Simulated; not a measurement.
# SnS2: Li interstitial

Theory: DFT PBE, scalar-relativistic, plane waves, PAW. (420 eV cutoff, 3×3×3 k-mesh, Gaussian smearing of 0.01 eV, collinear spin in charge 0 alone)

Host crystal, relaxed:

```xyz
3
Lattice="3.7031 0.0000 0.0000 -1.8516 3.2070 0.0000 0.0000 0.0000 6.8277" Properties=species:S:1:pos:R:3 pbc="T T T"
Sn    0.0000    0.0000    0.0000
S     0.0000    2.1380    1.4779
S     1.8516    1.0690    5.3498
```

Supercell of 18 atoms, rows in host cell vectors: 0 2 0; 1 0 1; 2 1 -1. Atoms relax at the host's cell, keeping the symmetry that the supercell leaves at the site. The cell is small, so energies carry finite-size errors of tenths of an eV. The host's Kohn–Sham gap is 1.53 eV. Atoms are taken from and returned to the elements' standard states. Charged cells are corrected for image charges with the computed static dielectric tensor (mean 12.3) and aligned with the host's potential at far atoms (alignment terms reach 0.07 eV). No band-filling term is added, and the Fermi level counts from the host's valence band top.

Starting moments were lost in some runs.

Defect: Li interstitial at (0.000, 0.000, 0.500) of the host cell.

(1) What is the formation energy of the neutral defect?

(2) Does the neutral defect carry a moment, and how do its surroundings relax?

(3) Charges +1, 0 were computed. Which is stable where in the gap?

## Answers

(1) -1.61 eV.

(2) It adds no moment. The nearest neighbours before are 6 S at 2.88 Å, 2 Sn at 3.41 Å; after relaxation the atoms near the site are 2 S at 2.82 Å, 2 S at 2.83 Å, 2 S at 2.84 Å, 2 Sn at 3.54 Å; the largest move is 0.12 Å.

(3) Among the charges computed the stable one is +1 at the valence band top, changing to 0 at 1.51 eV. In charge 0 the cell has partly filled bands: a level of the defect may be part filled, the carrier may sit in the host's bands, or levels may cross between the k points, so transitions that involve it are doubtful. Other sites of the defect weren't tried. Levels between neighbouring charges: (+1/0) 1.51 eV.

Time and hardware: 6 of the runs behind this needed 3.3 to 94 s of wall time each (median 21 s), on 1 to 10 threads of various Intel Xeon processors (where recorded). Among them: PBE single point (18 atoms), 17 s on 4 threads; PBE relaxation (2 runs, 19 atoms), 24 to 94 s each on 4 threads. Launch command of the longest: `dft run input.yaml --threads 4 --pin off --max-ram 10240MiB --backend cpu --events-out ev --progress --plain --runs-dir out`. The times give a sense of scale, and aren't a controlled comparison. Some machines were shared with other jobs. The program was a development build.
